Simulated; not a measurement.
The system is TiSe2.

```
Se Ti
1.0
     3.53600    0.00000    0.00000
    -1.76800    3.06227    0.00000
     0.00000    0.00000    6.00400
Se Ti
2 1
Cartesian
  1.7680 1.0208 4.4718
  0.0000 2.0415 1.5322
  0.0000 0.0000 0.0000
```

```yaml
Program: an electronic-structure code
Task: relaxation of cell and atoms
Functional: revPBE
Dispersion: D3(BJ)
Potentials_or_basis: built-in PAW
Cutoff: "420 eV (not typed: the program's choice for these potentials)"
k_mesh: 9 × 9 × 5
Occupations: fermi-dirac, width 0.05 eV
Spin: no spin polarisation
```

At the start: volume 21.67 Å³/atom.

How do energy, volume and symmetry change on relaxing?

It ends after 6 steps and the volume is 19.72 Å³/atom (-9.0 %); space group P-3m1 (No. 164, to 0.05 Å).

Step by step:
```
step  energy change (eV)  largest force (eV/Å)  volume (Å³)
   1              0.0000                0.1540        65.01
   2             -0.0268                0.6206        56.81
   3             -0.0686                0.2081        59.48
   4             -0.0749                0.0121        59.24
   5             -0.0750                0.0033        59.17
   6             -0.0744                0.0031        59.17
```

Final structure:
```cif
data_structure
_symmetry_space_group_name_H-M 'P 1'
_symmetry_Int_Tables_number 1
_cell_length_a 3.4525
_cell_length_b 3.4525
_cell_length_c 5.7320
_cell_angle_alpha 90.000
_cell_angle_beta 90.000
_cell_angle_gamma 120.000
_cell_volume 59.17
loop_
_atom_site_label
_atom_site_type_symbol
_atom_site_fract_x
_atom_site_fract_y
_atom_site_fract_z
_atom_site_occupancy
Se1 Se 0.66667 0.33333 0.72815 1
Se2 Se 0.33333 0.66667 0.27185 1
Ti1 Ti 0.00000 0.00000 0.00000 1
```

Caveat: the plane-wave basis is chosen anew once the cell has moved, so the energies of steps on either side of that aren't comparable; the PAW data sets come from PBE, with cores solved anew for the run's functional, which leaves a small shift of forces and pressure.

Time and hardware: the revPBE+D3(BJ) cell relaxation behind this (3 atoms in its input) took 30 s on 2 threads of Intel Xeon at 2.5 GHz (Skylake/Cascade Lake), with a peak memory of 0.45 GiB. Command: `dft run input.yaml --threads 2 --pin off --max-ram 5632MiB --backend cpu --events-out ev --progress --plain --runs-dir out`. The host was shared with other jobs. The program was a development build.
